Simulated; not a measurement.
# Fermi surface of YCu (Pm-3m)

```yaml
crystal:
  lattice:
    - [3.46298, 0.00000, 0.00000]
    - [0.00000, 3.46298, 0.00000]
    - [0.00000, 0.00000, 3.46298]
  atoms:
    - { symbol: Y, position: [0.00000, 0.00000, 0.00000] }
    - { symbol: Cu, position: [0.50000, 0.50000, 0.50000] }
```

Conventional cell: a = 3.463 Å, b = 3.463 Å, c = 3.463 Å, α = 90.00°, β = 90.00°, γ = 90.00°. Y (atom 1) has 8 Cu at 3.00 Å as nearest neighbours. Cu (atom 2) is surrounded by 8 Y at 3.00 Å.

Computed, not measured; unless marked otherwise by r²SCAN, all-electron LAPW, scalar-relativistic. k mesh 12×12×12, fine mesh 16×16×16, Fermi-Dirac smearing of 0.050 eV, basis error target 1 meV/atom. The cell was relaxed by PAW under this functional. The structure is one entry of a database and needn't be the stable phase.

Levels and slopes are solved on a 16×16×16 mesh, and each state is taken as quadratic over its cell.

(1) What is the density of states at the Fermi level, and which bare Sommerfeld coefficient follows?

(2) What Drude plasma energy and σ/τ do the band velocities give?

(3) Which bands cross the Fermi level, and what do they carry?

(4) Map the plane k₃ = 1/2 of the mesh: how many bands lie under the Fermi level at each point, counted from the least on the plane?

(5) On PAW files the program sums the optical response inside the mesh cells, interband lines and its own Drude term. Where does ε₁ rise through zero (a sharp plasmon if ε₂ is small there), and how much light is reflected?

(6) What does PAW give for the same cell?

Results:

(1) N(E_F) = 0.534 states/eV/atom (both spins), so γ = (π²/3) k_B² N(E_F) = 1.26 mJ/(mol-atom K²) without electron-phonon or spin-fluctuation enhancement.

(2) (ħω_p,α)² = (e²/ε₀VN_k) Σ_nkσ (∂E/∂k_α)² δ(E − E_F) gives ħω_p = (5.42, 5.42, 5.42) eV along x, y, z, and σ/τ = ε₀ω_p² = 6×10²⁰ Ω⁻¹m⁻¹s⁻¹ along x. Weighted by the density of states, the mean Fermi speed is 0.654×10⁶ m/s; the surface has an area of 13.7 Å⁻² for each spin direction.

(3) 

| band | filled part | N (states/eV/cell) | speed (10⁶ m/s) | 5th to 95th percentile | area (Å⁻²) | filling |
| --- | --- | --- | --- | --- | --- | --- |
| 1 | 0.80 | 0.593 | 0.699 | 0.52 to 0.85 | 8.15 | partly filled |
| 2 | 0.20 | 0.474 | 0.597 | 0.54 to 0.64 | 5.56 | partly filled |

(4) k₁ runs to the right and k₂ upwards, each from −½ to ½ with 0 in the middle (the axes needn't be at right angles):
```
2222221000122222
2222221111122222
2222211111112222
2222211111112222
2221111111111122
2111111111111111
0011111111111110
0011111111111110
0011111111111110
2111111111111111
2221111111111122
2222211111112222
2222211111112222
2222221111122222
2222221000122222
2222222000222222
```

(5) 

* Fine mesh: 16, 16, 16
* Window top: 25 eV
* Line width: 0.15 eV
* Drude damping: 0.03 eV
* ε₁ rises through zero at x: 2.29, 10.39, 12.05 eV
* ε₂ there x: 7.17, 1.32, 0.38
* Plasma energy (x, y, z): 5.351, 5.351, 5.351 eV
* Reflectivity at 1 eV, x-polarised: 0.8087
* Reflectivity at 2 eV, x-polarised: 0.4513
* Reflectivity at 3 eV, x-polarised: 0.3067

The plasma energy here is the program's own sum at the run's smearing; it differs from the value above by up to 1 %, through mesh and smearing.

(6) N(E_F) = 0.533 states/eV/atom and ħω_p,x = 5.42 eV.

Keep in mind: filled d bands lie too high at this level, so their transitions start too early; these sums move with the mesh, by several per cent and more for small sheets; frozen-core PAW files fitted under PBE, their cores solved anew for the functional of the run.

Cost: of two timed runs behind this (r2SCAN band structure; inputs of 2 atoms), the shorter needed 2.7 min of wall time and the longer 3.1 min, on one thread of AMD EPYC 7R43 (Zen 3). Launch command: `dft run input.yaml --threads 1 --pin off --max-ram 3072MiB --backend cpu --events-out ev --progress --plain --runs-dir out`. The hosts were shared, and the program was a development build.
